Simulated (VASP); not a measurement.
# HfS2 (P-3m1) in VASP: settings compared

HfS2 is run at these levels: HSE06, PBE0; tasks: single point.

Everything below comes from runs of VASP 6.6.1. Logs are shortened: lines on timing, memory, paths and dates and some standing lists are left out, and cuts for length are marked.

## Step 1: The cell of the first run

The structure is trigonal, space group P-3m1 (No. 164). The conventional cell has a = 3.640 Å, b = 3.640 Å, c = 6.056 Å, α = 90.00°, β = 90.00°, γ = 120.00°. Within 3.4 Å of Hf (site symmetry -3m) lie 6 S at 2.54 Å. Within 3.4 Å of S (site symmetry 3m) lie 3 Hf at 2.54 Å.

## Step 2: Single point, HSE06

Contents of POSCAR:

```
HfS2
1.0
    3.6396641800      0.0000000000      0.0000000000
   -1.8198320900      3.1520416411      0.0000000000
    0.0000000000      0.0000000000      6.0555624700
Hf S
1 2
Direct
    0.0000000000      0.0000000000      0.0000000000
    0.6666666667      0.3333333333      0.7641306039
    0.3333333333      0.6666666667      0.2358693961
```

Contents of INCAR.step1:

```
SYSTEM = HfS2
ALGO = Normal
EDIFF = 1E-5
ENCUT = 400
GGA = PE
GGA_COMPAT = .FALSE.
ISIF = 2
ISMEAR = 0
LASPH = .TRUE.
LREAL = .FALSE.
LUSENCCL = .FALSE.
LWAVE = .TRUE.
NBANDS = 18
NELM = 120
PREC = Accurate
SIGMA = 0.02
```

Contents of INCAR.step2:

```
SYSTEM = HfS2
ALGO = Normal
EDIFF = 1E-6
ENCUT = 400
GGA = PE
GGA_COMPAT = .FALSE.
HFSCREEN = 0.2079
ISIF = 2
ISMEAR = 0
ISTART = 1
LASPH = .TRUE.
LCHARG = .TRUE.
LELF = .TRUE.
LHFCALC = .TRUE.
LREAL = .FALSE.
LUSENCCL = .FALSE.
LVHAR = .TRUE.
LWAVE = .FALSE.
NBANDS = 18
NELM = 120
PREC = Accurate
PRECFOCK = Normal
SIGMA = 0.02
```

Contents of KPOINTS:

```
k-points
0
G
  6 6 4
  0 0 0
```

Potentials or basis: VASP PAW PBE potentials, release 64 (Hf_pv, S).

Run with:

```
> cat potpaw_PBE.64/Hf_pv/POTCAR potpaw_PBE.64/S/POTCAR > POTCAR
> cp INCAR.step1 INCAR
> mpirun -np 1 vasp_std > vasp.out
> cp INCAR.step2 INCAR
> mpirun -np 1 vasp_std > vasp.out
```

OUTCAR:

```text
SYSTEM = HfS2
   EDIFF = 1E-6
   ENCUT = 400
   GGA = PE
   HFSCREEN = 0.2079
   ISIF = 2
   ISMEAR = 0
   ISTART = 1
   LASPH = .TRUE.
   LHFCALC = .TRUE.
   LREAL = .FALSE.
   NELM = 120
   PREC = Accurate
   PRECFOCK = Normal

 ion  position               nearest neighbor table
   1  0.000  0.000  0.000-   2 2.54   3 2.54   3 2.54   2 2.54   2 2.54   3 2.54
   2  0.667  0.333  0.764-   1 2.54   1 2.54   1 2.54
   3  0.333  0.667  0.236-   1 2.54   1 2.54   1 2.54

  LATTYP: Found a hexagonal cell.
 ALAT       =     3.6396641800
 C/A-ratio  =     1.6637695596

  Lattice vectors:

 A1 = (   3.6396641800,   0.0000000000,   0.0000000000)
 A2 = (  -1.8198320900,   3.1520416411,   0.0000000000)
 A3 = (   0.0000000000,   0.0000000000,   6.0555624700)

Analysis of symmetry for initial positions (statically):
=====================================================================
 Subroutine PRICEL returns:
 Original cell was already a primitive cell.

 Routine SETGRP: Setting up the symmetry group for a
 hexagonal supercell.

 Subroutine GETGRP returns: Found 12 space group operations
 (whereof 12 operations were pure point group operations)
 out of a pool of 24 trial point group operations.

The static configuration has the point symmetry D_3d.

Analysis of symmetry for dynamics (positions and initial velocities):
=====================================================================
 Subroutine PRICEL returns:
 Original cell was already a primitive cell.

 Routine SETGRP: Setting up the symmetry group for a
 hexagonal supercell.

 Subroutine GETGRP returns: Found 12 space group operations
 (whereof 12 operations were pure point group operations)
 out of a pool of 24 trial point group operations.

The dynamic configuration has the point symmetry D_3d.

 Subroutine INISYM returns: Found 12 space group operations
 (whereof 12 operations are pure point group operations),
 and found     1 'primitive' translations

----------------------------------------------------------------------------------------

                                     Primitive cell

  volume of cell :      69.4717

  direct lattice vectors                    reciprocal lattice vectors
     3.639664180  0.000000000  0.000000000     0.274750623  0.158627346 -0.000000000
    -1.819832090  3.152041641  0.000000000     0.000000000  0.317254692  0.000000000
     0.000000000  0.000000000  6.055562470     0.000000000 -0.000000000  0.165137426

  length of vectors
     3.639664180  3.639664180  6.055562470     0.317254692  0.317254692  0.165137426

  position of ions in fractional coordinates (direct lattice)
     0.000000000  0.000000000  0.000000000
     0.666666667  0.333333333  0.764130604
     0.333333333  0.666666667  0.235869396

  ion indices of the primitive-cell ions
   primitive index   ion index
                 1           1
                 2           2
                 3           3

----------------------------------------------------------------------------------------

 KPOINTS: k-points

Automatic generation of k-mesh.
 Grid dimensions read from file:
 generate k-points for:    6    6    4

 Generating k-lattice:

  Cartesian coordinates                     Fractional coordinates (reciprocal lattice)
     0.045791770  0.026437891 -0.000000000     0.166666667  0.000000000  0.000000000
     0.000000000  0.052875782  0.000000000     0.000000000  0.166666667  0.000000000
     0.000000000 -0.000000000  0.041284357     0.000000000  0.000000000  0.250000000

  Length of vectors
     0.052875782  0.052875782  0.041284357

  Shift w.r.t. Gamma in fractional coordinates (k-lattice)
     0.000000000  0.000000000  0.000000000

 Subroutine IBZKPT returns following result:
 ===========================================

 Found     24 irreducible k-points:

 Following reciprocal coordinates:
            Coordinates               Weight
  0.000000  0.000000  0.000000      1.000000
  0.166667  0.000000  0.000000      6.000000
  0.333333  0.000000  0.000000      6.000000
  0.500000  0.000000  0.000000      3.000000
  0.166667  0.166667  0.000000      6.000000
  0.333333  0.166667  0.000000     12.000000
[... 16 lines left out ...]
  0.333333  0.166667  0.500000     12.000000
  0.333333  0.333333  0.500000      2.000000
   k-points           NKPTS =     24   k-points in BZ     NKDIM =    144   number of bands    NBANDS=     18
   number of dos      NEDOS =    301   number of ions     NIONS =      3
   total plane-waves  NPLWV =  23040
   dimension x,y,z NGX =    24 NGY =   24 NGZ =   40
   dimension x,y,z NGXF=    48 NGYF=   48 NGZF=   80
   ions per type =               1   2
   NGX,Y,Z   is equivalent  to a cutoff of  10.96, 10.96, 10.98 a.u.
   NGXF,Y,Z  is equivalent  to a cutoff of  21.92, 21.92, 21.96 a.u.
 SYSTEM =  HfS2
   PREC   = accura    normal or accurate (medium, high low for compatibility)
   ISTART =      1    job   : 0-new  1-cont  2-samecut
   ICHARG =      0    charge: 1-file 2-atom 10-const
   ISPIN  =      1    spin polarized calculation?
   LNONCOLLINEAR =      F non collinear calculations
   LSORBIT =      F    spin-orbit coupling
   LASPH  =      T    aspherical Exc in radial PAW
   ENCUT  =  400.0 eV  29.40 Ry    5.42 a.u.   5.94  5.94  9.88*2*pi/ulx,y,z
   NELM   =    120;   NELMIN=  2; NELMDL=  0     # of ELM steps
   EDIFF  = 0.1E-05   stopping-criterion for ELM
   LREAL  =      F    real-space projection
   EDIFFG = 0.1E-04   stopping-criterion for IOM
   NSW    =      0    number of steps for IOM
   IBRION =     -1    ionic relax: 0-MD 1-quasi-New 2-CG
   NFREE  =      0    steps in history (QN), initial steepest desc. (CG)
   ISIF   =      2    stress and relaxation
   ISYM   =      3    0-nonsym 1-usesym 2-fastsym
   POTIM  = 0.5000    time-step for ionic-motion
   TEBEG  =    0.0;   TEEND  =   0.0 temperature during run
   PSTRESS=    0.0 pullay stress
   NELECT =      22.0000    total number of electrons
   NUPDOWN=      -1.0000    fix difference up-down
   EMIN   =  10.00;   EMAX   =-10.00  energy-range for DOS
   EFERMI =   0.00;   METHOD = LEGACY
   ISMEAR =     0;   SIGMA  =   0.02  broadening in eV -4-tet -1-fermi 0-gaus
   EFERMI_NEDOS =   21; number of points for ismear=-14 and -15
   IALGO  =     38    algorithm
   IMIX   =      1    mixing-type and parameters
     AMIX     =   0.40;   BMIX     =  1.00
     AMIX_MAG =   1.60;   BMIX_MAG =  1.00
  volume/ion in A,a.u.               =      23.16       156.27
  Fermi-wavevector in a.u.,A,eV,Ry     =   1.115869  2.108686 16.941474  1.245163
  Thomas-Fermi vector in A             =   2.252478
   LORBIT       =      0    0 simple, 1 ext, 2 COOP (PROOUT), +10 PAW based schemes
   GGA     = PE    functional components
   LHFCALC =     T    Hartree Fock is set to
   PRECFOCK=normal    Normal, Fast or Accurate (Low or Medium for compatibility)
   ENCUT4O =  -1.0   cutoff for four orbital integrals eV
   NKREDX  =     1    reduce k-point grid by
   NKREDY  =     1    reduce k-point grid by
   NKREDZ  =     1    reduce k-point grid by
   AEXX    =    0.2500 exact exchange contribution
   HFSCREEN=    0.2079 screening length (either q_TF or 0.3 A-1)
   HFSCREENC=   0.2079 screening length for correlation (either q_TF or 0.3 A-1)
   ENCUTFOCK=  -1.0 apply spherical cutoff to Coloumb kernel
   IVDW    =     0    specifies the selected vdW correction
   LEPSILON=     F    determine dielectric tensor
   LRPA    =     F    only Hartree local field effects (RPA)
 non-spin polarized calculation
 Gauss-broadening in eV      SIGMA  =   0.02
  energy-cutoff  :      400.00
  volume of cell :       69.47
 maximum number of plane-waves:      1290
  NGX = 18; NGY = 18; NGZ = 30

 number of electron      22.0000004 magnetization

 Free energy of the ion-electron system (eV)
  ---------------------------------------------------
  ext. energy  EPLUGINS =         0.00000000
  ---------------------------------------------------
  free energy    TOTEN  =       -26.95354194 eV

  energy without entropy =      -26.95354194  energy(sigma->0) =      -26.95354194

 E-fermi :   2.4588     XC(G=0):  -7.8256

 val. band max:        2.2669578621   @ k =   0.0000   0.0000   0.0000
 cond. band min:       4.3030927196   @ k =   0.5000   0.0000   0.5000
 fundamental gap:      2.0361348575
 Fermi energy:         2.4588493536

 k-point     1 :       0.0000    0.0000    0.0000
  band No.  band energies     occupation
      1     -30.4465      2.00000
      2     -30.3099      2.00000
      3     -30.3099      2.00000
      4     -12.0495      2.00000
      5     -10.2265      2.00000
      6      -2.6986      2.00000
[... 10 lines left out ...]
     17       8.9428      0.00000
     18       9.1525      0.00000

 k-point     2 :       0.1667    0.0000    0.0000
  band No.  band energies     occupation
      1     -30.4357      2.00000
      2     -30.3680      2.00000
      3     -30.3231      2.00000
      4     -11.7076      2.00000
      5     -10.2796      2.00000
      6      -2.2899      2.00000
[... 10 lines left out ...]
     17      10.1270      0.00000
     18      10.9560      0.00000

 k-point     3 :       0.3333    0.0000    0.0000
  band No.  band energies     occupation
      1     -30.4827      2.00000
      2     -30.4138      2.00000
      3     -30.3493      2.00000
      4     -10.9654      2.00000
      5     -10.3471      2.00000
      6      -2.1098      2.00000
[... 10 lines left out ...]
     17      10.7233      0.00000
     18      11.4255      0.00000

 k-point     4 :       0.5000    0.0000    0.0000
  band No.  band energies     occupation
      1     -30.5388      2.00000
      2     -30.4031      2.00000
      3     -30.3623      2.00000
      4     -10.6870      2.00000
      5     -10.2084      2.00000
      6      -2.9489      2.00000
[... 375 lines left out ...]
      4     -10.9933      2.00000
      5     -10.5333      2.00000
      6      -1.7720      2.00000
[... 10 lines left out ...]
     17      11.6344      0.00000
     18      12.1917      0.00000

 k-point    23 :       0.3333    0.1667    0.5000
  band No.  band energies     occupation
      1     -30.5092      2.00000
      2     -30.4037      2.00000
      3     -30.3922      2.00000
      4     -10.6072      2.00000
      5     -10.2924      2.00000
      6      -2.5064      2.00000
[... 10 lines left out ...]
     17      10.8705      0.00000
     18      10.9182      0.00000

 k-point    24 :       0.3333    0.3333    0.5000
  band No.  band energies     occupation
      1     -30.4685      2.00000
      2     -30.4685      2.00000
      3     -30.3983      2.00000
      4     -10.3452      2.00000
      5     -10.3452      2.00000
      6      -1.7635      2.00000
[... 10 lines left out ...]
     17      11.7262      0.00000
     18      12.3592      0.00000

------------------------ aborting loop because EDIFF is reached ----------------------------------------

  FORCE on cell =-STRESS in cart. coord.  units (eV):
  Direction    XX          YY          ZZ          XY          YZ          ZX
  --------------------------------------------------------------------------------------
  -------------------------------------------------------------------------------------
  Total       -0.1954253     -0.1954253      0.1361549      0.0000000      0.0000000      0.0000000
  in kB       -4.5069601     -4.5069601      3.1400471      0.0000000      0.0000000      0.0000000
  external PRESSURE =      -1.9579577 kB  Pullay stress =       0.0000000 kB

 VOLUME and BASIS-vectors are now :
 -----------------------------------------------------------------------------
  energy-cutoff  :      400.00
  volume of cell :       69.47
      direct lattice vectors                 reciprocal lattice vectors
     3.639664180  0.000000000  0.000000000     0.274750623  0.158627346 -0.000000000
    -1.819832090  3.152041641  0.000000000     0.000000000  0.317254692  0.000000000
     0.000000000  0.000000000  6.055562470     0.000000000 -0.000000000  0.165137426

 POSITION                                       TOTAL-FORCE (eV/Angst)
 -----------------------------------------------------------------------------------
      0.00000      0.00000      0.00000        -0.000000      0.000000      0.000000
      1.81983      1.05068      4.62724        -0.000000     -0.000000      0.080408
     -0.00000      2.10136      1.42832         0.000000      0.000000     -0.080408
 -----------------------------------------------------------------------------------
    total drift:                               -0.000000      0.000000      0.000007

  FREE ENERGIE OF THE ION-ELECTRON SYSTEM (eV)
  ---------------------------------------------------
  free  energy   TOTEN  =       -26.9535419378 eV

  energy  without entropy=      -26.9535419378  energy(sigma->0) =      -26.95354194
```

It took 46 min on 1 × NVIDIA H100 80GB with 1 thread of AMD EPYC 7R13 (Zen 3), shared host; peak memory 1.2 GiB.

Results:

* Free energy: -26.9535 eV
* Pressure: -0.2 GPa
* Largest force: 0.080 eV/Å
* Band gap on the k mesh: 2.04 eV (least direct gap 2.88 eV)

Forces on the atoms (eV/Å):
```
Hf   0.000  0.000  0.000
S    0.000  0.000  0.080
S    0.000  0.000 -0.080
```

Stress tensor (GPa, compression positive):
```
-0.45  0.00  0.00
 0.00 -0.45  0.00
 0.00  0.00  0.31
```

Caveat: the PAW data sets were made with another functional, which shifts forces and pressure a little; spin-orbit coupling is left out, which moves the levels of the heavy elements; this functional lacks dispersion, which binds layers or chains, so the pressure and a relaxed spacing across them are unreliable.

[end of part 1 of 2]
